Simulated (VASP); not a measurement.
The system is KFeF3.

```
CELL_PARAMETERS angstrom
4.11980 0.00000 0.00000
0.00000 4.11980 0.00000
0.00000 0.00000 4.11980
ATOMIC_POSITIONS crystal
K 0.50000 0.50000 0.50000
Fe 0.00000 0.00000 0.00000
F 0.50000 0.00000 0.00000
F 0.00000 0.50000 0.00000
F 0.00000 0.00000 0.50000
```

Base run:

```yaml
Program: VASP 6.6.1
Functional: PBEsol
Potentials_or_basis: VASP PAW PBE potentials, release 64 (K_sv, Fe_sv, F)
Cutoff: 600 eV
k_mesh: 8 × 8 × 8
Occupations: fermi-dirac, width 0.05 eV
Spin: collinear spin, ferromagnetic start
Starting_moments: "[0.0, 4.0, 0.0, 0.0, 0.0] μB"
Hubbard_terms: Fe d U = 4.0 eV
```

Its results: band gap on the k mesh none (metal or under the smearing width); pressure -2.4 GPa; net moment 4.00 μB per cell; site moments K -0.00; Fe +3.62; F +0.07 μB.

Problem. The run is repeated on the same cell with these changes: potentials or basis from VASP PAW PBE potentials, release 64 (K_sv, Fe_sv, F) to VASP PAW PBE potentials, release 64 (K_pv, Fe, F); cutoff from 600 eV to 500 eV; valence electrons from 46 to 36. What comes out?

Solution. Band gap on the k mesh none (metal or under the smearing width); pressure -1.8 GPa; net moment 4.00 μB per cell; site moments K -0.01; Fe +3.82; F +0.06 μB.

Caveats: the PAW data sets were made with another functional, which shifts forces and pressure a little; a cell with one magnetic atom can't hold antiferromagnetic order, which such compounds often take.

Time and hardware: of two timed runs behind this (inputs of 5 atoms), the shorter took 2 min of wall time and the longer 2.7 min, on one MPI rank of Intel Xeon Platinum 8259CL (Skylake/Cascade Lake). Launch command: `mpirun -np 1 vasp_std > vasp.out`. The hosts were shared with other jobs.
